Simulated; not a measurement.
## LiAlO$_{2}$: energy along a strain

LiAlO$_{2}$, R-3m, a = 2.793 Å, c = 14.117 Å (as given, not relaxed at this level: -4.2 GPa, forces to 0.03 eV/Å). The structure is a Materials Project entry; whether it is the stable form wasn't checked. The program: LDA, PAW, 420 eV, Γ-centred 9×9×9 mesh on 4 atoms, Gaussian smearing 0.05 eV; no spin polarisation. Cell vectors (Å): 1.397 0.806 4.706; -1.397 0.806 4.706; 0.000 -1.613 4.706. The cell is strained by x per cent times the pattern (0 0 0 0 0 1) in the order xx yy zz yz xz xy (engineering shears), with fractional coordinates held. y is the free energy over the start, V0 = 7.949 Å³/atom. Symmetry makes y even in x.

```
x (%) y (meV/atom)
-2.00             ?
-1.00          0.40
 0.00          0.00
 0.50          0.10
 1.25          0.63
 1.50          0.91
 1.75          1.23
```

Problem. Fit y = c2 x² + c4 x⁴ to the other rows, get the stiffness along the pattern, and predict the missing energy.

Solution. Least squares on the rows shown. y = 0.4040 x² − 0.0005679 x⁴. The clamped-ion stiffness p·C·p = 2 × 4.040 eV × 160.2 / 7.949 Å³ = 163 GPa, which is C66 in these axes (second derivative at the start, which stands under stress). At x = -2.00 the fit asked for gives 1.61 meV/atom. The run gave 1.61 meV/atom, the same to the digits shown.

Cost: 7 of the runs behind this (LDA single point; inputs of 4 atoms) took 2.2 to 8.6 s of wall time each (median 8.3 s), on one thread (processor not recorded). The program was a development build.
